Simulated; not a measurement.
Convergence of ZrIr with the k-point mesh

The calculation used an electronic-structure code, DFT PBE, scalar-relativistic, plane waves, PAW.

```xyz
2
Lattice="3.3125 0.0357 -0.0163 0.0357 3.3685 -0.0147 -0.0163 -0.0147 3.3020" Properties=species:S:1:pos:R:3 pbc="T T T"
Zr    1.6620    1.7044    1.6254
Ir   -0.0132   -0.0095    0.0707
```

```json
{
  "plane-wave cutoff": "420 eV",
  "occupation rule": "Gaussian smearing, 0.1 eV",
  "spin treatment": "unpolarised"
}
```

The atoms are held and the k-point mesh is swept. Energies are extrapolated to zero smearing and count from the reference run, 8×8×8. The cell was strained and its atoms displaced at random, so that forces don't vanish. The meshes are Γ-centred. Spin–orbit coupling is left out. Pressure is positive in compression.

**Question.** One run gave ΔE = -3078 meV/atom and P = -31.55 GPa. Which k-point mesh did it use, of 1×1×1, 2×2×2, 4×4×4, 6×6×6?

**Answer.** 1×1×1. All runs:

```
 mesh  ΔE (meV/atom) P (GPa) largest change of a force component (eV/Å) irreducible points
1×1×1          -3078   -31.55                                       0.167                   1
2×2×2            833    -0.06                                       0.134                   8
4×4×4           30.0    -1.84                                       0.076                  36
6×6×6           0.95    -2.49                                       0.073                 112
8×8×8           0.00    -3.24                                       0.000                 260
```

Cost: 5 timed runs behind this (PBE single point; inputs of 2 atoms) took 0.33 to 5.6 s of wall time each (median 0.97 s), on 2 threads (processor not recorded). The program was a development build.
